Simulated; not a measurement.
A run of the program is set up as follows.

input.yaml

```yaml
crystal:
  lattice:
    - [0.0, 3.08, 3.08]
    - [3.08, 0.0, 3.08]
    - [3.08, 3.08, 0.0]
  atoms:
    - { symbol: Te, position: [0.5, 0.5, 0.5] }
    - { symbol: In, position: [0.0, 0.0, 0.0] }
kpoints:
  mp_grid: { grid: [4, 4, 4] }
scf:
  occupations: { method: fermi_dirac, width: 0.02 }
hamiltonian:
  xc: pbe
  pseudopotentials: { kind: all_electron, lapw: { basis_error: 0.003 } }
output:
  forces: true
  stress: true
  eigenvalues: true
```

Potentials or basis: all-electron LAPW, scalar-relativistic.

The run is started by

```bash
$ dft run input.yaml --threads 1 --pin off --max-ram 3072MiB --backend cpu --events-out ev --progress --plain --runs-dir out
```

Question: What does it give for the band gap on the k mesh?

Answer: None (metal or under the smearing width).

Question: What does it give for the pressure?

Answer: 2.5 GPa.

Caveat: the k mesh is coarse (spacing up to 0.44 Å⁻¹), so the values aren't converged. Spin-orbit coupling is left out, which matters for the levels of Te.

The PBE single point behind this (2 atoms in its input) needed 3.2 s on one thread of Intel Xeon Platinum 8259CL (Skylake/Cascade Lake), with a peak memory of 0.29 GiB. The host was shared, and the program was a development build.
